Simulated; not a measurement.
Crystal: TaRu.

```
Ta Ru
1.0
     1.65412   -2.34161    0.00000
     1.65412    2.34161    0.00000
     0.00000    0.00000    4.16242
Ta Ru
1 1
Direct
  0.50000 0.50000 0.50000
  0.00000 0.00000 0.00000
```

The cell comes from a database or a generator and needn't be the stable form of this composition.

Program: an electronic-structure code. Alike in all runs: task single point; potentials or basis built-in PAW; cell as given; cutoff (eV) 420; smearing fermi-dirac 0.05 eV; the mesh is coarse, so values aren't converged.

Q: Order these runs on this cell by their pressure, lowest first.
A. level HSE06; spin SOC, no magnetisation; k mesh 4 × 4 × 3
B. level B3LYP; spin off; k mesh 5 × 5 × 4
C. level PBE0; spin off; k mesh 5 × 5 × 4
D. level PBEsol0; spin off; k mesh 5 × 5 × 4

A: D (-11.8 GPa), A (-8.0 GPa), C (-6.0 GPa), B (1.9 GPa).

Caveats: all runs use coarse meshes; the PAW data sets come from PBE, with cores solved anew for the run's functional, which leaves a small shift of forces and pressure; the thresholds are loose for stress.

Run times: 4 timed runs behind this (inputs of 2 atoms) took 21 to 68 s of wall time each, on 2 threads of various AMD EPYC, Arm Neoverse and Intel Xeon processors. The hosts were shared, and the program was a development build.
